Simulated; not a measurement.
Relaxed bulk TiAl3, space group I4/mmm (No. 139):

```cif
data_structure
_symmetry_space_group_name_H-M 'I4/mmm'
_symmetry_Int_Tables_number 139
_cell_length_a 3.8453
_cell_length_b 3.8453
_cell_length_c 8.6228
_cell_angle_alpha 90.000
_cell_angle_beta 90.000
_cell_angle_gamma 90.000
_cell_volume 127.50
loop_
_atom_site_label
_atom_site_type_symbol
_atom_site_symmetry_multiplicity
_atom_site_Wyckoff_symbol
_atom_site_fract_x
_atom_site_fract_y
_atom_site_fract_z
_atom_site_occupancy
Ti1 Ti 2 a 0.00000 0.00000 0.00000 1
Al1 Al 2 b 0.50000 0.50000 0.00000 1
Al2 Al 4 d 0.00000 0.50000 0.25000 1
```

These are results of DFT PBE, scalar-relativistic, plane waves, PAW, not measurements. Cutoff 420 eV, k spacing 0.19 to 0.25 Å⁻¹, dipole correction; no spin polarisation.

Slabs with different planes and terminations (top/bottom plane) are cut from it in 1×1 cells and relaxed. Each holds whole formula units counted by Ti and an excess Δn of Al (negative: a deficit); ΔE is its energy over those formula units in the bulk and the excess in the standard state of Al. The formation energy of TiAl3 is -1.582 eV a formula unit (uncorrected), so Δμ(Al) runs from -0.527 eV to 0 if no other compound intervenes.

```
                   slab A (Å²)  Δn(Al)  ΔE (eV)
   (001) Al/Al, Ti3Al11   14.79   +2.00    2.267
  (001) TiAl/Al, Ti3Al9   14.79       0    3.312
(001) TiAl/TiAl, Ti3Al7   14.79   -2.00    4.382
```

(1) Work out each slab's surface energy at the Al-rich and Al-poor ends.

(2) Does the lowest surface change with the conditions?

Only the planes named were cut, so another facet can lie lower still. Reconstructions in larger cells weren't sought.

## Answers

(1) γ = [ΔE − Δn·Δμ(Al)]/(2A) × 16.02 J/m² per eV/Å², the mean of both faces:

```csv
slab,Al-rich (J/m²),Al-poor (J/m²)
"(001) Al/Al, Ti3Al11",1.23,1.80
"(001) TiAl/Al, Ti3Al9",1.79,1.79
"(001) TiAl/TiAl, Ti3Al7",2.37,1.80
```

(2) Yes: among these slabs (001) Al/Al, Ti3Al11 is lowest at the Al-rich end and (001) TiAl/Al, Ti3Al9 at the Al-poor end. Their lines cross where (ΔE − Δn·Δμ)/A is equal, at Δμ(Al) = -0.52 eV, with γ = 1.79 J/m².

The Al-terminated (001) surface is clearly favoured under Al-rich conditions, but the change of termination at the Al-poor end isn't a firm result. There the three slabs are practically degenerate, and the TiAl/Al slab exposes one face of each kind rather than a third termination. With independent faces, its energy should be the mean of the two symmetric slabs, so it can't lie below both; its tiny advantage probably reflects residual slab-size or sampling errors. Moreover, Ti-Al compounds less rich in Al, such as TiAl2 and TiAl, are known to intervene before elemental Ti, which should cut off the Al-poor end and with it the crossing at -0.52 eV.

The preference for Al probably stems from Ti d–Al p bonding: an outer Al layer leaves the Ti beneath it with its full shell of Al neighbours, whereas a TiAl termination removes some of them and exposes unsaturated d states. As Al becomes scarcer, the cost of supplying the extra layer offsets this gain.

Cost: 10 of the runs behind this took 1.9 s to 3 min of wall time each (median 47 s), on 1 to 4 threads of various AMD EPYC, Arm Neoverse and Intel Xeon processors (where recorded). Among them: PBE single point (4 runs, 4 to 14 atoms), 18 to 47 s each on one thread; PBE cell relaxation (4 atoms), 82 s on one thread; PBE relaxation (3 runs, 10 to 14 atoms), 2.2 to 3 min each on one thread. Launch command of the longest: `dft run input.yaml --threads 1 --pin off --max-ram 2560MiB --backend cpu --events-out ev --progress --plain --runs-dir out`. The times give a sense of scale, and aren't a controlled comparison. Some hosts were shared, and the program was a development build.
